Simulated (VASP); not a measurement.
Mg3Sb2:

```
Sb Mg
1.0
     4.58200    0.00000    0.00000
    -2.29100    3.96813    0.00000
     0.00000    0.00000    7.24400
Sb Mg
2 3
Direct
  0.66667 0.33333 0.76500
  0.33333 0.66667 0.23500
  0.00000 0.00000 0.00000
  0.66667 0.33333 0.37000
  0.33333 0.66667 0.63000
```

- Program: VASP 6.6.1
- Task: relaxation of cell and atoms
- Functional: PBE
- Potentials or basis: VASP PAW PBE potentials, release 64 (Sb, Mg_pv)
- Cutoff: 600 eV
- k mesh: 7 × 7 × 4
- Occupations: fermi-dirac, width 0.05 eV
- Spin: no spin polarisation

At the start: pressure 0.8 GPa; volume 26.34 Å³/atom.

**Question.** Where does the relaxation end?

**Answer.** Over 6 steps the energy falls by 7.9 meV/atom and the volume is 26.49 Å³/atom (+0.6 %); space group P-3m1 (No. 164, to 0.05 Å).

Step by step:
```csv
step,energy change (eV),largest force (eV/Å),pressure (GPa),volume (Å³)
1,0.0000,0.5038,0.77,131.71
2,-0.0251,0.2613,-0.23,134.15
3,-0.0269,0.1833,-0.56,135.03
4,-0.0351,0.1126,-0.24,133.71
5,-0.0380,0.0317,0.15,132.25
6,-0.0393,0.0132,0.03,132.46
```

Final structure:
```
Sb Mg
1.0
     4.58821    0.00000    0.00000
    -2.29410    3.97350    0.00000
     0.00000    0.00000    7.26558
Sb Mg
2 3
Direct
  0.66667 0.33333 0.77501
  0.33333 0.66667 0.22499
  0.00000 0.00000 0.00000
  0.66667 0.33333 0.36763
  0.33333 0.66667 0.63237
```

Timing: the PBE cell relaxation behind this (5 atoms in its input) took 3.8 min (wall time) on one MPI rank of Intel Xeon Platinum 8488C (Sapphire Rapids). Command: `mpirun -np 1 vasp_std > vasp.out`. The host was shared with other jobs, which can slow a run.
